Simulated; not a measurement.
GdTlS2:

```xyz
4
Lattice="2.0337 1.1741 7.4869 -2.0337 1.1741 7.4869 0.0000 -2.3483 7.4869" Properties=species:S:1:pos:R:3 pbc="T T T"
Tl    0.0000    0.0000   11.2304
Gd    0.0000    0.0000    0.0000
S     0.0000    0.0000   16.4716
S     0.0000    0.0000    5.9892
```

The cell comes from a database or a generator and needn't be the stable form of this composition.

```yaml
Program: an electronic-structure code
Task: relaxation of cell and atoms
Functional: LDA
Potentials_or_basis: built-in PAW
Cutoff: "420 eV (not typed: the program's choice for these potentials)"
k_mesh: 8 × 8 × 8
Occupations: fermi-dirac, width 0.05 eV
Spin: collinear spin, ferromagnetic start
Starting_moments: "[0.0, 7.0, 0.0, 0.0] μB"
Hubbard_terms: Gd f U = 3 eV
```

At the start: volume 26.82 Å³/atom.

Where does the relaxation end?

It ends after 7 steps and the volume is 24.68 Å³/atom (-8.0 %); space group R-3m (No. 166, to 0.05 Å); moment 7.00 μB per cell.

Step by step:
```
step  energy change (eV)  largest force (eV/Å)  volume (Å³)
   1              0.0000                0.1181       107.26
   2             -0.0722                0.5496        96.78
   3             -0.1098                0.1483        98.37
   4             -0.1129                0.0060        98.90
   5             -0.1130                0.0000        98.73
   6             -0.1118                0.0000        98.73
   7             -0.1118                0.0000        98.73
```

Final structure:
```
Tl Gd S
1.0
     1.98094    1.14370    7.26281
    -1.98094    1.14370    7.26281
     0.00000   -2.28739    7.26281
Tl Gd S
1 1 2
Direct
  0.50000 0.50000 0.50000
  0.00000 0.00000 0.00000
  0.73510 0.73510 0.73510
  0.26490 0.26490 0.26490
```

Caveat: the magnetic or orbital state may not be the lowest; the plane-wave basis is chosen anew once the cell has moved, so the energies of steps on either side of that aren't comparable; a cell with one magnetic atom can't hold antiferromagnetic order, which such compounds often take; the PAW data sets come from PBE, with cores solved anew for the run's functional, which leaves a small shift of forces and pressure.

Time and hardware: the LDA+U cell relaxation behind this (4 atoms in its input) needed 2.2 min of wall time on 2 threads of Arm Neoverse V1, with a peak memory of 0.79 GiB. Command: `dft run input.yaml --threads 2 --pin off --max-ram 5632MiB --backend cpu --events-out ev --progress --plain --runs-dir out`. The host was shared, and the program was a development build.
